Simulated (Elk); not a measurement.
# Y: how far the settings move the result

Aim: repeat a run on Y with other settings (swidth 0.004, xctype 30, mixtype 1) and see what moves. Methods of the runs shown: Elk.

Program: Elk 11.2.3 with local patches. Level of theory: DFT, at the levels named in each step. These are calculated values, not measurements.

**Experimental background.**

The stable form of yttrium under ordinary conditions is the hcp α phase. Its hexagonal cell is given in a reference work as a = 3.65 Å and c = 5.73 Å [3]. A measurement on yttrium foil by EXAFS at the Y K-edge gives a first-shell Y–Y distance of 3.61 ± 0.01 Å, fitted as one shell of 12 neighbours [7]. In the hcp cell these are six neighbours at the distance a and six slightly closer ones, so the fitted distance is an average over the two sets and agrees with the cell.

The energy needed to separate the crystal into atoms comes from reference works. One gives 100.49 kcal/mol at 0 K and 100.7 kcal/mol at 298.15 K [2]; the difference of about 0.2 kcal/mol reflects the larger heat content of the gas. The formation enthalpy of the atomic gas is also given as 421.3 kJ/mol [1], which matches the room-temperature value. Cohesive energies are listed as 4.37 eV/atom at 0 K, relative to neutral ground-state atoms [5], and as 100.8 kcal/mol [6]; these are the same value in different units. A static calculation leaves out the zero-point motion of the crystal, and its cohesive energy should therefore be compared with the 0 K value raised by roughly 0.02 eV/atom.

The standard entropy at 298 K is 44.4 J/(mol K) [4]. The transition from the α phase to the bcc β phase, which takes place on heating shortly below the melting point, has a compiled enthalpy of 4.99 kJ/mol [4], also given as 5.0 kJ/mol [11].

The compiled densities are 4.47 g/cm³ [10], 4.457 g/cm³ [8] and 4.478 g/cm³ [9]. The first is the usual value and agrees with the cell above; the other two are slightly off, one low and one high.

Sources

[1] a printed reference work, on standard thermodynamic data of minerals and elements
[2] a printed reference work, on thermochemical properties of yttrium and zinc compounds
[3] a printed reference work, on periodic table of element crystal structure data
[4] a printed reference work, on thermodynamic properties of rare-earth metals
[5] a printed reference work, on covalent crystals and cohesive energies of elements
[6] a printed reference work, on crystal bonding, cohesive energies and elasticity of elements
[7] "Local Environment of Sc and Y Dopant Ions in Aluminum Nitride Thin Films" (2024, doi:10.1021/acsaelm.3c01390)
[8] a printed reference work, on nodularising agents and rare earths for cast iron
[9] a printed reference work, on physical and magnetic constants of rare-earth metals
[10] a printed reference work, on physical constants of elements and simple compounds
[11] a printed reference work, on enthalpies of polymorphic transitions in elements and compounds

This is context; the session makes no direct comparison.

**1. The system as given**

The structure is hexagonal, space group P6_3/mmc (No. 194). Conventional cell: a = 3.608 Å, b = 3.608 Å, c = 5.845 Å, α = 90.00°, β = 90.00°, γ = 120.00°. Around Y (site symmetry -6m2) lie 12 Y at 3.59 to 3.61 Å.

Structure file:

```cif
data_structure
_symmetry_space_group_name_H-M 'P 1'
_symmetry_Int_Tables_number 1
_cell_length_a 3.6077
_cell_length_b 3.6077
_cell_length_c 5.8445
_cell_angle_alpha 90.000
_cell_angle_beta 90.000
_cell_angle_gamma 120.000
_cell_volume 65.88
loop_
_atom_site_label
_atom_site_type_symbol
_atom_site_fract_x
_atom_site_fract_y
_atom_site_fract_z
_atom_site_occupancy
Y1 Y 0.33333 0.66667 0.25000 1
Y2 Y 0.66667 0.33333 0.75000 1
```

Elk's input and logs are in atomic units (hartree, bohr).

Atoms are numbered in the order of the input: Y1, Y2.

**2. Reference**

Input file elk.in:

```
tasks
  0

xctype
  20

rgkmax
  7.0

gmaxvr
  12.0

lmaxapw
  8

lmaxo
  6

lmaxi
  3

nrmtscf
  1.5

nempty
  5

epspot
  1e-06

epsengy
  1e-05

maxscl
  120

lradstp
  4

swidth
  0.003

sppath
  './'

avec
  6.81765230006 0.00000000000 0.00000000000
  -3.40882615002 5.90426008601 0.00000000000
  0.00000000000 0.00000000000 11.04459672609

atoms
  1
  'Y.in'
  2
  0.333333333000 0.666666667000 0.250000000000   0.000 0.000 0.000
  0.666666667000 0.333333333000 0.750000000000   0.000 0.000 0.000

ngridk
  8 8 5
```

Elk's species files are used as shipped, but for the radius rmt:

```
Y.in: 0.320256E-06    2.8600    59.8285    600    : rminsp, rmt, rmaxsp, nrmt
```

On the command line:

```bash
> OMP_NUM_THREADS=1 elk
```

From INFO.OUT, the last loop alone:

```text
┌──────────────────┐
│ Loop number : 16 │
└──────────────────┘

Energies :
 Fermi                       :     0.19935897566822
 sum of occupied eigenvalues :     -4006.9287048122
 electron kinetic            :      6985.4711687437
 core electron kinetic       :      6871.4585742028
 Coulomb                     :     -13537.494114814
 Coulomb potential           :     -10706.585190615
 nuclear-nuclear             :     -725.16937501944
 electron-nuclear            :     -14933.373408433
 Hartree                     :      2121.0486686388
 Madelung                    :     -8184.2015195068
 xc potential                :     -285.81468294131
 exchange                    :     -215.46622777940
 correlation                 :     -3.9348598577604
 electron entropic           :    -0.34323995283050E-02
 total energy                :     -6771.4274661071

Density of states at Fermi energy :    121.8493943
 (states/Hartree/unit cell)

Estimated indirect band gap :   0.4538402796E-03
 from k-point 30 to k-point 25
Estimated direct band gap   :   0.3950016961E-02
 at k-point 25

Charges :
 core                        :    56.00000000
 valence                     :    22.00000000
 interstitial                :    3.609065908
 muffin-tins (core leakage)
  species : 1 (Y)
   atom 1                    :    37.19546705     (  0.4584419919E-06)
   atom 2                    :    37.19546705     (  0.4584419919E-06)
 total in muffin-tins        :    74.39093409
 total calculated charge     :    77.99991336
 total charge                :    78.00000000
 error                       :   0.8663784206E-04

┌──────────────────────────────┐
│ Self-consistent loop stopped │
└──────────────────────────────┘

Wrote STATE.OUT
```

Run time: 7.5 s. Hardware: 1 thread of Arm Neoverse V1, shared host; peak memory 0.05 GiB.

This run gives: no gap.

**3. With swidth 0.004, xctype 30, mixtype 1**

Edit elk.in of step 2 so:

```diff
@@ -4,3 +4,3 @@
 xctype
-  20
+  30
 
@@ -40,3 +40,6 @@
 swidth
-  0.003
+  0.004
+
+mixtype
+  1
```

The muffin-tin radii in the species files are as before.

On the command line:

```bash
> OMP_NUM_THREADS=1 elk
```

Standard output:

```text
┌─────────────────────────────────┐
│ Elk code version 11.2.3 started │
└─────────────────────────────────┘

Info(readinput): the functional depends on the density's gradient
 twice the muffin-tin radial points are taken where nrmtscf is not given

┌──────────────────┐
│ Current task : 0 │
└──────────────────┘

Info(findsymcrys): atomic basis shift (lattice) :
   0.000000000      0.5000000000       0.000000000
See GEOMETRY.OUT for new atomic positions

┌──────────────────┐
│ Elk code stopped │
└──────────────────┘
```

INFO.OUT:

```text
┌─────────────────────────┐
│ Elk code version 11.2.3 │
└─────────────────────────┘

All units are atomic (Hartree, Bohr, etc.)

┌─────────────────────────────────────────────────┐
│ Ground-state run starting from atomic densities │
└─────────────────────────────────────────────────┘

Lattice vectors :
   6.817652300       0.000000000       0.000000000
  -3.408826150       5.904260086       0.000000000
   0.000000000       0.000000000       11.04459673

Reciprocal lattice vectors :
  0.9216054194      0.5320891370      -0.000000000
   0.000000000       1.064178274       0.000000000
   0.000000000      -0.000000000      0.5688922342

Unit cell volume      :    444.5802765
Brillouin zone volume :   0.5579424607

Muffin-tin inner radius fraction :   0.1000000000E-01

Nuclei treated as point charges

Species : 1 (Y)
 parameters loaded from : Y.in
 name : yttrium
 nuclear charge    :   -39.00000000
 electronic charge :    39.00000000
 atomic mass :    162065.4503
 muffin-tin radius :    2.860000000
 number of radial points in muffin-tin :    897
 inner part over the whole radius :   0.9897887087E-02
 number on inner part of muffin-tin    :    645
 approximate nuclear radius :   0.8135895711E-04
 number of mesh points to nuclear radius :    325
 atomic positions (lattice), magnetic fields (Cartesian) :
  1 :   0.33333333  0.16666667  0.25000000    0.00000000  0.00000000  0.00000000
  2 :  -0.33333333 -0.16666667 -0.25000000    0.00000000  0.00000000  0.00000000

Total number of atoms per unit cell :    2
Total muffin-tin volume :    195.9822342
 ratio of muffin-tin to unit cell volume :   0.4408253010

Spin treatment :
 spin-unpolarised

Number of Bravais lattice symmetries :   24
Number of crystal symmetries         :   24
Crystal has inversion symmetry
Real symmetric eigensolver will be used

k-point grid :      8     8     5
k-point offset :    0.000000000       0.000000000       0.000000000
k-point set is reduced with full crystal symmetry group
Total number of k-points :       30

Muffin-tin radius times maximum |G+k| :    7.000000000
 using average radius
Maximum |G+k| for APW functions       :    2.447552448
Maximum (1/2)|G+k|²                   :    2.995256492
Maximum |G| for potential and density :    12.00000000
Constant for pseudocharge density :    9
 order of it for each species :   16
 order of it for pair densities of each species (exact exchange by exxq0 0: 16) :   10
Radial integration step length :    4

G-vector grid sizes :     27    27    45
Number of G-vectors :    12901

Maximum angular momentum used for
 APW functions            :    8
 outer part of muffin-tin :    6
 inner part of muffin-tin :    3

Total nuclear charge    :   -78.00000000
Total core charge       :    56.00000000
Total valence charge    :    22.00000000
Total excess charge     :    0.000000000
Total electronic charge :    78.00000000

Effective Wigner radius, rₛ :    1.108125613

Number of empty states         :     10
Total number of valence states :     22
Total number of core states    :     56

Third-order local-orbitals added for an l without core states : T
Total number of local-orbitals :     26

Exchange-correlation functional :     30     0     0
 Armiento-Mattsson functional, Phys. Rev. B 72, 85108 (2005)
 gradient requirement :    1
 generalised gradient approximation (GGA)

Smearing type :    3
 Fermi-Dirac
Smearing width :   0.4000000000E-02
Effective electronic temperature (K) :    1263.100099

Mixing type :    1
 Adaptive linear mixing

Kohn-Sham potential initialised from atomic data

┌──────────────────────────────┐
│ Self-consistent loop started │
└──────────────────────────────┘

┌─────────────────┐
│ Loop number : 1 │
└─────────────────┘

Energies :
 Fermi                       :     0.12776620023574
 sum of occupied eigenvalues :     -4005.7127210402
 electron kinetic            :      6974.3861884834
 core electron kinetic       :      6861.0649387897
 Coulomb                     :     -13526.977269475
 Coulomb potential           :     -10699.094966878
 nuclear-nuclear             :     -725.16937501944
 electron-nuclear            :     -14919.703978375
 Hartree                     :      2117.8960839190
 Madelung                    :     -8177.4297860360
 xc potential                :     -281.00394264550
 exchange                    :     -205.33449963469
 correlation                 :     -6.6261498068947
 electron entropic           :    -0.54920881991397E-02
 total energy                :     -6764.5572225215

Density of states at Fermi energy :    110.1139548
 (states/Hartree/unit cell)

Estimated indirect band gap :   0.7979157919E-03
 from k-point 30 to k-point 27
Estimated direct band gap   :   0.3062093822E-02
 at k-point 25

Charges :
 core                        :    56.00000000
 valence                     :    22.00000000
 interstitial                :    3.687067715
 muffin-tins (core leakage)
  species : 1 (Y)
   atom 1                    :    37.15646614     (  0.5250746646E-06)
   atom 2                    :    37.15646614     (  0.5250746646E-06)
 total in muffin-tins        :    74.31293229
 total calculated charge     :    78.00002065
 total charge                :    78.00000000
 error                       :   0.2064706166E-04

┌─────────────────┐
│ Loop number : 2 │
└─────────────────┘

Energies :
 Fermi                       :     0.13454774499480
 sum of occupied eigenvalues :     -4005.5891670694
 electron kinetic            :      6974.6509820622
 core electron kinetic       :      6861.1352486341
 Coulomb                     :     -13527.287704259
 Coulomb potential           :     -10698.981303331
 nuclear-nuclear             :     -725.16937501944
 electron-nuclear            :     -14920.453460297
 Hartree                     :      2118.3351310575
 Madelung                    :     -8177.7970525929
 xc potential                :     -281.25884580036
 exchange                    :     -205.35301807144
 correlation                 :     -6.6266512839967
 electron entropic           :    -0.55041509984240E-02
 total energy                :     -6764.6218957027

Density of states at Fermi energy :    110.3729949
 (states/Hartree/unit cell)

Estimated indirect band gap :   0.7534415815E-03
 from k-point 30 to k-point 27
Estimated direct band gap   :   0.3189915956E-02
 at k-point 25

Charges :
 core                        :    56.00000000
 valence                     :    22.00000000
 interstitial                :    3.675337133
 muffin-tins (core leakage)
  species : 1 (Y)
   atom 1                    :    37.16233143     (  0.5118210140E-06)
   atom 2                    :    37.16233143     (  0.5118210140E-06)
 total in muffin-tins        :    74.32466287
 total calculated charge     :    78.00000909
 total charge                :    78.00000000
 error                       :   0.9090543273E-05

RMS change in Kohn-Sham potential (target) :   0.7144587169     (  0.1000000000E-05)
Absolute change in total energy (target)   :   0.6467318127E-01 (  0.1000000000E-04)

[... loops left out ...]

┌──────────────────┐
│ Loop number : 21 │
└──────────────────┘

Energies :
 Fermi                       :     0.19668794730830
 sum of occupied eigenvalues :     -4002.3746764869
 electron kinetic            :      6976.2100815612
 core electron kinetic       :      6861.4644780959
 Coulomb                     :     -13528.342663590
 Coulomb potential           :     -10698.325623646
 nuclear-nuclear             :     -725.16937501944
 electron-nuclear            :     -14923.337446887
 Hartree                     :      2120.1641583168
 Madelung                    :     -8179.1798517673
 xc potential                :     -280.25913440254
 exchange                    :     -205.42720779785
 correlation                 :     -6.6289802298822
 electron entropic           :    -0.55673650560978E-02
 total energy                :     -6764.1943374217

Density of states at Fermi energy :    111.7361568
 (states/Hartree/unit cell)

Estimated indirect band gap :   0.7000401234E-03
 from k-point 27 to k-point 25
Estimated direct band gap   :   0.3864209057E-02
 at k-point 25

Charges :
 core                        :    56.00000000
 valence                     :    22.00000000
 interstitial                :    3.616848543
 muffin-tins (core leakage)
  species : 1 (Y)
   atom 1                    :    37.19157573     (  0.4544445389E-06)
   atom 2                    :    37.19157573     (  0.4544445389E-06)
 total in muffin-tins        :    74.38315146
 total calculated charge     :    77.99990258
 total charge                :    78.00000000
 error                       :   0.9742159307E-04

RMS change in Kohn-Sham potential (target) :   0.1039749986E-06 (  0.1000000000E-05)
Absolute change in total energy (target)   :   0.2716747076E-05 (  0.1000000000E-04)

Convergence targets achieved

┌──────────────────┐
│ Loop number : 22 │
└──────────────────┘

Energies :
 Fermi                       :     0.19668794535639
 sum of occupied eigenvalues :     -4002.3746765821
 electron kinetic            :      6976.2100814657
 core electron kinetic       :      6861.4644780465
 Coulomb                     :     -13528.342663532
 Coulomb potential           :     -10698.325623614
 nuclear-nuclear             :     -725.16937501944
 electron-nuclear            :     -14923.337446807
 Hartree                     :      2120.1641582939
 Madelung                    :     -8179.1798517252
 xc potential                :     -280.25913443351
 exchange                    :     -205.42720779594
 correlation                 :     -6.6289802297751
 electron entropic           :    -0.55673650633235E-02
 total energy                :     -6764.1943374575

Density of states at Fermi energy :    111.7361570
 (states/Hartree/unit cell)

Estimated indirect band gap :   0.7000402280E-03
 from k-point 27 to k-point 25
Estimated direct band gap   :   0.3864209151E-02
 at k-point 25

Charges :
 core                        :    56.00000000
 valence                     :    22.00000000
 interstitial                :    3.616848537
 muffin-tins (core leakage)
  species : 1 (Y)
   atom 1                    :    37.19157573     (  0.4544432137E-06)
   atom 2                    :    37.19157573     (  0.4544432137E-06)
 total in muffin-tins        :    74.38315146
 total calculated charge     :    77.99990258
 total charge                :    78.00000000
 error                       :   0.9742151774E-04

┌──────────────────────────────┐
│ Self-consistent loop stopped │
└──────────────────────────────┘

Wrote STATE.OUT
```

Run time: 10 s. Hardware: 1 thread of Arm Neoverse V1, shared host; peak memory 0.05 GiB.

Read from it: no gap.

**4. Side by side**

```
            run  total energy (Ha)  sphere charge Y1 (e)
reference (PBE)         -6771.4275                37.195
 changed (AM05)         -6764.1943                37.192
```

**5. Summary of results**

| quantity | value |
| --- | --- |
| functional | PBE → AM05 |
| largest change of a sphere charge | 0.004 e |
| gap | none → none |

**Reading.** With another functional the totals aren't on one scale. Sphere charges move by at most 0.004 e. More than one setting changed, so the shift can have more than one cause.
